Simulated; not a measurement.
Here is a calculation.

input.yaml

```yaml
crystal:
  lattice:
    - [2.34465, -1.7134, 0.0]
    - [2.34465, 1.7134, 0.0]
    - [-0.8605543552, 0.0, 5.0594363927]
  atoms:
    - { symbol: Cu, position: [0.4968, 0.0032, 0.5] }
    - { symbol: Cu, position: [0.0032, 0.4968, 0.0] }
    - { symbol: O, position: [0.4056, 0.5714, 0.7537] }
    - { symbol: O, position: [0.5714, 0.4056, 0.2537] }
hamiltonian:
  xc: r2scan
  pseudopotentials: { kind: paw }
kpoints:
  mp_grid: { grid: [10, 10, 5] }
  band_path:
    path:
      - [[0.0, 0.0, 0.0], [-0.5, -0.5, 0.0], [-0.5249462874, -0.5249462874, 0.3256415493], [-0.5, -0.5, 0.5], [-0.6336780905, -0.3663219095, 0.5]]
      - [[-0.3663219095, 0.3663219095, 0.5], [0.0, 0.0, 0.5], [-0.4750537126, -0.4750537126, 0.6743584507]]
      - [[-0.5, -0.5, 0.0], [-0.6126314136, -0.3873685864, 0.0]]
      - [[-0.3873685864, 0.3873685864, 0.0], [0.0, 0.0, 0.0], [-0.5, 0.0, 0.0]]
      - [[-0.5, 0.0, 0.5], [0.0, 0.0, 0.0]]
    npoints: 14
scf:
  occupations: { method: fermi_dirac, width: 0.05 }
  n_extra_bands: 10
output:
  forces: true
  stress: true
  eigenvalues: true
  fatbands: true
```

Potentials or basis: built-in PAW.

Command:

```sh
$ dft run input.yaml --threads 2 --pin off --max-ram 5632MiB --backend cpu --events-out ev --progress --plain --runs-dir out
```

Task: What does it give for the band gap on the k mesh?

Result: None (metal or under the smearing width).

Task: Predict the largest force.

Result: 0.735 eV/Å.

Task: What does it give for the pressure?

Result: -1.3 GPa.

Stress tensor (GPa, compression positive):
```
-1.76  0.00 -1.15
 0.00  0.26  0.00
-1.15  0.00 -2.43
```

Caveat: the run has no spin polarisation; semilocal functionals often make such compounds metallic where correlation or magnetic order opens a gap, which also shifts bond lengths; the PAW data sets come from PBE, with cores solved anew for the run's functional, which leaves a small shift of forces and pressure. With open d or f shells a metallic result of r2SCAN can be an artefact of self-interaction; +U or a hybrid may open a gap.

Cost: the r2SCAN band structure behind this (4 atoms in its input) took 39 s of wall time on 2 threads of Arm Neoverse V1, with a peak memory of 0.51 GiB. The host was shared, and the program was a development build.
